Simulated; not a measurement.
The system is BiPt.

```
Bi Pt
1.0
     4.31500    0.00000    0.00000
    -2.15750    3.73690    0.00000
     0.00000    0.00000    5.49000
Bi Pt
2 2
Cartesian
  2.1575 1.2456 4.1175
  0.0000 2.4913 1.3725
  0.0000 0.0000 2.7450
  0.0000 0.0000 0.0000
```

```yaml
Program: an electronic-structure code
Task: relaxation of cell and atoms
Functional: BLYP
Potentials_or_basis: built-in PAW
Cutoff: "420 eV (not typed: the program's choice for these potentials)"
k_mesh: 7 × 7 × 5
Occupations: fermi-dirac, width 0.05 eV
Spin: no spin polarisation
```

At the start: volume 22.13 Å³/atom.

Q: How do energy, volume and symmetry change on relaxing?

A: It ends after 5 steps and the volume is 25.23 Å³/atom (+14.0 %); space group P6_3/mmc (No. 194, to 0.05 Å).

Step by step:
```csv
step,energy change (eV),largest force (eV/Å),volume (Å³)
1,0.0000,0.0000,88.52
2,-0.5314,0.0000,101.58
3,-0.5329,0.0000,101.06
4,-0.5331,0.0000,100.91
5,-0.5369,0.0000,100.91
```

Final structure:
```xyz
4
Lattice="4.5092 0.0000 0.0000 -2.2546 3.9051 0.0000 0.0000 0.0000 5.7307" Properties=species:S:1:pos:R:3 pbc="T T T"
Bi    2.2546    1.3017    4.2980
Bi    0.0000    2.6034    1.4327
Pt    0.0000    0.0000    2.8653
Pt    0.0000    0.0000    0.0000
```

Caveat: the plane-wave basis is chosen anew once the cell has moved, so the energies of steps on either side of that aren't comparable; the PAW data sets come from PBE, with cores solved anew for the run's functional, which leaves a small shift of forces and pressure.

A run of the BLYP cell relaxation behind this (4 atoms in its input) needed 16 s on one thread of Intel Xeon at 2.3 GHz, with a peak memory of 0.44 GiB. Command: `dft run input.yaml --threads 1 --pin off --max-ram 3584MiB --backend cpu --events-out ev --progress --plain --runs-dir out`. The host was shared with other jobs. The program was a development build.
